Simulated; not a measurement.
EuN:

```
CELL_PARAMETERS angstrom
0.00000 2.50700 2.50700
2.50700 0.00000 2.50700
2.50700 2.50700 0.00000
ATOMIC_POSITIONS crystal
Eu 0.00000 0.00000 0.00000
N 0.50000 0.50000 0.50000
```

| Item | Value |
| --- | --- |
| Program | unnamed code |
| Task | relaxation of cell and atoms |
| Functional | PBE |
| Potentials or basis | built-in PAW |
| Cutoff | 420 eV (not typed: the program's choice for these potentials) |
| k mesh | 7 × 7 × 7 |
| Occupations | fermi-dirac, width 0.05 eV |
| Spin | collinear spin, ferromagnetic start |
| Starting moments | [7.0, 0.0] μB |
| Hubbard terms | Eu f U = 2 eV |

At the start: volume 15.76 Å³/atom.

Where does the relaxation end?

It ends after 11 steps and the volume is 16.30 Å³/atom (+3.5 %); space group Fm-3m (No. 225, to 0.05 Å); moment 6.00 μB per cell.

The path:
```
step  energy change (eV)  largest force (eV/Å)  volume (Å³)
   1              0.0000                0.0000        31.51
   2              0.0030                0.0000        34.02
   3             -0.0151                0.0000        32.84
   4             -0.0153                0.0000        32.76
   5             -0.0180                0.0000        32.76
   6             -0.0180                0.0000        32.79
   7             -0.0181                0.0000        32.79
   8             -0.0345                0.0000        32.79
   9             -0.0364                0.0000        32.61
  10             -0.0361                0.0000        32.61
  11             -0.0361                0.0000        32.61
```

Final structure:
```
CELL_PARAMETERS angstrom
-0.01803 2.52670 2.52670
2.52670 -0.01803 2.52670
2.52670 2.52670 -0.01803
ATOMIC_POSITIONS crystal
Eu 0.00000 0.00000 0.00000
N 0.50000 0.50000 0.50000
```

Caveat: the magnetic or orbital state may not be the lowest; the plane-wave basis is chosen anew once the cell has moved, so the energies of steps on either side of that aren't comparable; the pressure holds a Pulay correction of +0.3 GPa for the finite cutoff; a cell with one magnetic atom can't hold antiferromagnetic order, which such compounds often take.

Run time: the PBE+U cell relaxation behind this (2 atoms in its input) took 61 s on 2 threads of Arm Neoverse V2, with a peak memory of 0.63 GiB. Command: `dft run input.yaml --threads 2 --pin off --max-ram 5632MiB --backend cpu --events-out ev --progress --plain --runs-dir out`. The host was shared with other jobs. The program was a development build.
